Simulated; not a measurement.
# What is wrong with this input? (Al$_{2}$Ru)

Intended: Al$_{2}$Ru, PBE, plane waves and PAW. The input:

```yaml
crystal:
  lattice:
    - [0.0, 3.9898374997, 4.3915250777]
    - [2.3524746913, 0.0, 4.3915250777]
    - [2.3524746913, 3.9898374997, 0.0]
  atoms:
    - { symbol: Al, position: [0.07906103, 0.42093897, 0.07906103] }
    - { symbol: Al, position: [0.42093897, 0.07906103, 0.42093897] }
    - { symbol: Al, position: [0.17093897, 0.82906103, 0.17093897] }
    - { symbol: Al, position: [0.82906103, 0.17093897, 0.82906103] }
    - { symbol: Ru, position: [0.75, 0.75, 0.75] }
    - { symbol: Ru, position: [0.5, 0.5, 0.5], spin: 2.0 }
basis:
  ecutwfc: 420
kpoints:
  mp_grid: { grid: [10, 10, 10] }
hamiltonian:
  xc: pbe
scf:
  occupations: { method: gaussian, width: 0.01 }
output:
  forces: true
  stress: true
  eigenvalues: true
  populations: true
magnetization:
  spin_polarized: false
```

Command:

```bash
dft run input.yaml --threads 1 --pin off --max-ram 2560MiB --backend cpu --events-out ev --progress --plain --runs-dir out
```

The program printed:

```text
Error: inconsistent input (magnetization.spin_polarized): false but per-atom `spin:`, `per_species`, `initial_magnetization`, `magnetic_field`, or `spin_locking` is set
```

**Question.** Name the fault and the cure.

**Answer.** The fault is starting moments without spin polarisation. Moments need two spin channels. The cure is the moments removed, as this run is meant to be without spin (a magnetic crystal would need spin polarisation switched on instead).

Mended input, as a difference:

```diff
 crystal:
   atoms:
-    - { symbol: Ru, position: [0.5, 0.5, 0.5], spin: 2.0 }
+    - { symbol: Ru, position: [0.5, 0.5, 0.5] }
-magnetization:
-  spin_polarized: false
```

The mended run converges, with a pressure of 3.87 GPa, a largest force of 0.028 eV/Å, a gap on the mesh of 0.09 eV.

The mended run took 27 s on 1 thread of Intel(R) Xeon(R) Platinum 8259CL CPU @ 2.50GHz (Skylake/Cascade Lake), on a shared host, peak memory 0.61 GiB.